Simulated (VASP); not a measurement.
# Eu2O3 (P-3m1) in VASP: a series of runs, part 2 of 2

VASP 6.6.1.

### 3 Relaxation of cell and atoms, PBEsol+rVV10, collinear spin, ferromagnetic start

File INCAR:

```
PREC = Accurate ; ENCUT = 600
EDIFF = 1E-7 ; ISMEAR = -1
SIGMA = 0.05 ; LREAL = F
LASPH = T ; NELM = 150
ALGO = Normal ; ISIF = 3
LWAVE = F ; LCHARG = F
ISPIN = 2 ; MAGMOM = 7 7 0 0 0
LORBIT = 11 ; LMAXMIX = 6
GGA = PS ; LUSE_VDW = T
IVDW_NL = 2 ; BPARAM = 20.0
CPARAM = 0.0093 ; IBRION = 2
NSW = 60 ; EDIFFG = -0.01
```

File KPOINTS:

```
regular mesh
0
Gamma
  6 6 4
```

File POSCAR:

```
Eu2O3
1.0
    3.7882997899      0.0000000000      0.0000000000
   -1.8941498949      3.2807638552      0.0000000000
    0.0000000000      0.0000000000      5.8208371100
Eu O
2 3
Direct
    0.3333333333      0.6666666667      0.2424440900
    0.6666666667      0.3333333333      0.7575559100
    0.3333333333      0.6666666667      0.6511035700
    0.6666666667      0.3333333333      0.3488964300
    0.0000000000      0.0000000000      0.0000000000
```

Potentials or basis: VASP PAW PBE potentials, release 64 (Eu, O).

Started as:

```sh
$ cat potpaw_PBE.64/Eu/POTCAR potpaw_PBE.64/O/POTCAR > POTCAR
$ mpirun -np 1 vasp_std > vasp.out
```

Wall time 28 min (1 thread of Intel Xeon 6975P-C (Granite Rapids), shared host); peak memory 0.51 GiB.

Results (log left out):

```yaml
Free_energy: -53.3859 eV
Relaxed_volume: 13.93 Å³/atom
Relaxed_cell: a = 3.731 Å, b = 3.731 Å, c = 5.775 Å, α = 90.00°, β = 90.00°, γ = 120.00°
Space_group_after_relaxing_to_0.05_Å: P-3m1 (No. 164)
Energy_gained_by_relaxing: 9.8 meV/atom
Ionic_steps: 10
Pressure_after_relaxing: 0.0 GPa
Largest_force_after_relaxing: 0.007 eV/Å
Band_gap_on_the_k_mesh: none (metal or under the smearing width)
Net_moment: 12.00 μB per cell
Site_moments: Eu +6.04; O -0.13, -0.17 μB
Valence_electrons_inside_the_program's_atomic_spheres: Eu 14.64; O 5.02, 4.92
```

Forces on the atoms (eV/Å):
```
Eu   0.000  0.000 -0.007
Eu   0.000  0.000  0.007
O    0.000  0.000  0.007
O    0.000  0.000 -0.007
O    0.000  0.000  0.000
```

Stress tensor (GPa, compression positive):
```
-0.01  0.00  0.00
 0.00 -0.01  0.00
 0.00  0.00  0.10
```

The path:
```csv
step,energy change (eV),largest force (eV/Å),pressure (GPa),volume (Å³)
1,0.0000,0.2292,-5.24,72.34
2,-0.0091,0.4155,5.25,67.50
3,-0.0469,0.1171,-0.06,69.73
4,-0.0482,0.0557,-0.04,69.62
5,-0.0484,0.0328,0.00,69.57
6,-0.0486,0.0181,0.07,69.57
7,-0.0487,0.0172,0.18,69.55
8,-0.0487,0.0119,-0.02,69.63
9,-0.0487,0.0118,0.03,69.63
10,-0.0488,0.0071,0.03,69.63
```

Final structure:
```xyz
5
Lattice="3.7314 0.0000 0.0000 -1.8657 3.2315 0.0000 0.0000 0.0000 5.7747" Properties=species:S:1:pos:R:3 pbc="T T T"
Eu    0.0000    2.1543    1.4033
Eu    1.8657    1.0772    4.3714
O     0.0000    2.1543    3.7452
O     1.8657    1.0772    2.0295
O     0.0000    0.0000    5.7747
```

Levels at points of the mesh, in eV from the Fermi level:
Spin up:
| k point | band 30 | band 31 | band 32 | band 33 | band 34 | band 35 |
| --- | --- | --- | --- | --- | --- | --- |
| (0.00, 0.00, 0.00) | -0.26 | -0.04 | 0.22 | 0.22 | 0.27 | 3.79 |
| (0.50, 0.00, 0.00) | -0.23 | -0.12 | -0.02 | 0.06 | 0.28 | 3.58 |
| (0.00, 0.00, 0.50) | -0.33 | -0.13 | 0.16 | 0.20 | 0.20 | 4.80 |
| (0.50, 0.00, 0.50) | -0.34 | -0.12 | -0.09 | 0.00 | 0.15 | 4.75 |
Spin down:
| k point | band 18 | band 19 | band 20 | band 21 | band 22 | band 23 |
| --- | --- | --- | --- | --- | --- | --- |
| (0.00, 0.00, 0.00) | -1.69 | -1.69 | -1.30 | 3.36 | 3.78 | 3.78 |
| (0.50, 0.00, 0.00) | -1.91 | -1.81 | -1.59 | 3.22 | 3.65 | 3.89 |
| (0.00, 0.00, 0.50) | -2.27 | -1.68 | -1.68 | 3.65 | 3.70 | 3.79 |
| (0.50, 0.00, 0.50) | -2.10 | -1.68 | -1.35 | 3.49 | 3.58 | 3.84 |

Caveat: the PAW data sets were made with another functional, which shifts forces and pressure a little; spin-orbit coupling is left out, which moves the levels of the heavy elements; without U or exact exchange the f levels are misplaced, which can close gaps and shift moments and volumes; pairwise dispersion overbinds metals, which lowers pressure and volume. The state reached can hang on the start; a lower one may exist.

### 4 Relaxation of cell and atoms, RPBE+D3, collinear spin, ferromagnetic start

File INCAR:

```
SYSTEM = Eu2O3
  PREC = Accurate
  ENCUT = 600
  EDIFF = 1E-7
  ISMEAR = -1
  SIGMA = 0.05
  LREAL = .FALSE.
  LASPH = .TRUE.
  NELM = 120
  ALGO = Normal
  ISIF = 3
  LWAVE = .FALSE.
  LCHARG = .FALSE.
  ISPIN = 2
  MAGMOM = 7 7 0 0 0
  LORBIT = 11
  LMAXMIX = 6
  GGA = RP
  IVDW = 11
  IBRION = 2
  NSW = 60
  EDIFFG = -0.01
```

File KPOINTS:

```
regular mesh
0
G
  6 6 4
  0 0 0
```

POSCAR is that of step 3.

Started as:

```sh
$ cat potpaw_PBE.64/Eu/POTCAR potpaw_PBE.64/O/POTCAR > POTCAR
$ mpirun -np 1 vasp_std > vasp.out
```

It took 25 min on 1 thread of Intel Xeon 6975P-C (Granite Rapids), shared host; peak memory 0.35 GiB.

The run converged. Its results:

- Free energy: -51.5327 eV
- Relaxed volume: 14.84 Å³/atom
- Relaxed cell: a = 3.788 Å, b = 3.788 Å, c = 5.969 Å, α = 90.00°, β = 90.00°, γ = 120.00°
- Space group after relaxing (to 0.05 Å): P-3m1 (No. 164)
- Energy gained by relaxing: 3.6 meV/atom
- Ionic steps: 10
- Pressure after relaxing: 0.0 GPa
- Largest force after relaxing: 0.010 eV/Å
- Band gap on the k mesh: none (metal or under the smearing width)
- Net moment: 12.00 μB per cell
- Site moments: Eu +6.06; O -0.15, -0.20 μB
- Valence electrons inside the program's atomic spheres: Eu 14.62; O 5.04, 4.94
- Dispersion energy per atom: -0.239 eV

Forces on the atoms (eV/Å):
```
Eu   0.000  0.000  0.002
Eu   0.000  0.000 -0.002
O    0.000  0.000 -0.010
O    0.000  0.000  0.010
O    0.000  0.000  0.000
```

Stress tensor (GPa, compression positive):
```
0.07 0.00 0.00
0.00 0.07 0.00
0.00 0.00 0.00
```

The path:
| step | energy change (eV) | largest force (eV/Å) | pressure (GPa) | volume (Å³) |
| --- | --- | --- | --- | --- |
| 1 | 0.0000 | 0.0600 | 2.31 | 72.34 |
| 2 | -0.0095 | 0.1814 | -1.12 | 74.55 |
| 3 | -0.0114 | 0.1468 | -0.17 | 73.89 |
| 4 | -0.0147 | 0.0561 | -0.09 | 74.02 |
| 5 | -0.0159 | 0.0945 | 0.00 | 74.15 |
| 6 | -0.0174 | 0.0607 | -0.05 | 74.20 |
| 7 | -0.0181 | 0.0225 | -0.08 | 74.25 |
| 8 | -0.0181 | 0.0168 | -0.08 | 74.26 |
| 9 | -0.0181 | 0.0069 | 0.10 | 74.15 |
| 10 | -0.0181 | 0.0097 | 0.05 | 74.18 |

Final structure:
```xyz
5
Lattice="3.7883 0.0000 0.0000 -1.8941 3.2808 0.0000 0.0000 0.0000 5.9689" Properties=species:S:1:pos:R:3 pbc="T T T"
Eu    0.0000    2.1872    1.4627
Eu    1.8942    1.0936    4.5063
O     0.0000    2.1872    3.8684
O     1.8942    1.0936    2.1005
O     0.0000    0.0000    0.0000
```

Levels at points of the mesh, in eV from the Fermi level:
Spin up:
| k point | band 30 | band 31 | band 32 | band 33 | band 34 | band 35 |
| --- | --- | --- | --- | --- | --- | --- |
| (0.00, 0.00, 0.00) | -0.22 | -0.04 | 0.19 | 0.19 | 0.29 | 3.87 |
| (0.50, 0.00, 0.00) | -0.28 | -0.17 | -0.04 | 0.08 | 0.30 | 3.91 |
| (0.00, 0.00, 0.50) | -0.28 | -0.13 | 0.17 | 0.17 | 0.19 | 5.09 |
| (0.50, 0.00, 0.50) | -0.35 | -0.11 | -0.06 | -0.02 | 0.16 | 4.96 |
Spin down:
| k point | band 18 | band 19 | band 20 | band 21 | band 22 | band 23 |
| --- | --- | --- | --- | --- | --- | --- |
| (0.00, 0.00, 0.00) | -1.42 | -1.42 | -1.07 | 3.65 | 4.03 | 4.05 |
| (0.50, 0.00, 0.00) | -1.66 | -1.60 | -1.40 | 3.54 | 3.91 | 4.03 |
| (0.00, 0.00, 0.50) | -1.94 | -1.43 | -1.43 | 3.83 | 3.90 | 4.05 |
| (0.50, 0.00, 0.50) | -1.83 | -1.49 | -1.17 | 3.69 | 3.81 | 4.06 |

Caveat: the PAW data sets were made with another functional, which shifts forces and pressure a little; spin-orbit coupling is left out, which moves the levels of the heavy elements; without U or exact exchange the f levels are misplaced, which can close gaps and shift moments and volumes; pairwise dispersion overbinds metals, which lowers pressure and volume.

### 5 The runs side by side

| level | gap on the mesh (eV) | pressure (GPa) | moment (μB) | relaxed volume (Å³/atom) | largest force (eV/Å) |
| --- | --- | --- | --- | --- | --- |
| PBEsol+D4 | none | 0.0 | 12.00 | 13.83 | 0.01 |
| PBEsol+rVV10 | none | 0.0 | 12.00 | 13.93 | 0.01 |
| RPBE+D3 | none | 0.0 | 12.00 | 14.84 | 0.01 |

Alike in all rows: task relaxation of cell and atoms; potentials or basis VASP PAW PBE potentials, release 64 (Eu, O); spin collinear, ferromagnetic start; cell relaxed; k mesh 6 × 6 × 4; cutoff (eV) 600; smearing fermi-dirac 0.05 eV.

Caveats: the PAW data sets were made with another functional, which shifts forces and pressure a little; spin-orbit coupling is left out, which moves the levels of the heavy elements; without U or exact exchange the f levels are misplaced, which can close gaps and shift moments and volumes; pairwise dispersion overbinds metals, which lowers pressure and volume.

Absolute energies hang on the potentials; compare differences alone.
